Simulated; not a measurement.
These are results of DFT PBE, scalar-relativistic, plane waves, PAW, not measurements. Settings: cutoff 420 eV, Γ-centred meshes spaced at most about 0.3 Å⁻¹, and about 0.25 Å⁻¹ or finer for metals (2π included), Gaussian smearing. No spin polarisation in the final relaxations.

These are static total energies at zero pressure. Lower structures may exist.

**Question.** Order these relaxed structures of Ge2Mo by energy, lowest first, with the energy over the lowest of them.
A.

Space group Pnma (No. 62). a = 6.401 Å, b = 3.477 Å, c = 8.638 Å, α = 90.00°, β = 90.00°, γ = 90.00°
```csv
atom,site,symmetry,x,y,z
Ge,4c,.m.,0.8640,0.2500,0.5409
Ge,4c,.m.,0.9388,0.2500,0.1327
Mo,4c,.m.,0.2494,0.2500,0.6711
```

B.

Space group P4/nmm:1 (No. 129). a = 4.426 Å, b = 4.426 Å, c = 5.475 Å, α = 90.00°, β = 90.00°, γ = 90.00°
```csv
atom,site,symmetry,x,y,z
Ge,4f,2mm.,0.5000,0.5000,0.7294
Mo,2c,4mm,0.5000,0.0000,0.9762
```

C.

Space group I4/mmm (No. 139). a = 3.337 Å, b = 3.337 Å, c = 8.287 Å, α = 90.00°, β = 90.00°, γ = 90.00°
| atom | site | symmetry | x | y | z |
| --- | --- | --- | --- | --- | --- |
| Ge | 4e | 4mm | 0.5000 | 0.5000 | 0.1617 |
| Mo | 2a | 4/mmm | 0.0000 | 0.0000 | 0.0000 |

**Answer.** A (0 meV/atom), C (21 meV/atom), B (229 meV/atom). Forms: A Pnma; C MoSi2 (C11b) type, I4/mmm; B P4/nmm. Counting Ge atoms around Mo (those within 1.25 times the shortest such distance or 1.15 times the sum of covalent radii): A has Mo 9; C has Mo 10; B has Mo 8. A holds Ge–Ge chains (shortest 2.56 Å); B holds Ge–Ge pairs (shortest 2.51 Å) (bonds between like non-metal atoms; other contacts aren't counted).

The Pnma cell at 16.0 Å³/atom was relaxed from a cell as deposited in COD. The I4/mmm cell at 15.4 Å³/atom was relaxed from a Materials Project cell. Cells relaxed within their symmetry can be saddle points. Some types were kept out of the candidates beforehand, so the set may lack a known form.

Timing: 3 of the runs behind this (PBE cell relaxation; inputs of 3 to 12 atoms) took 1.8 to 18 min of wall time each, on one thread of AMD EPYC 7R43 (Zen 3). Launch command: `dft run input.yaml --threads 1 --pin off --max-ram 2560MiB --backend cpu --events-out ev --progress --plain --runs-dir out`. The hosts were shared, so the times are rough. The program was a development build.
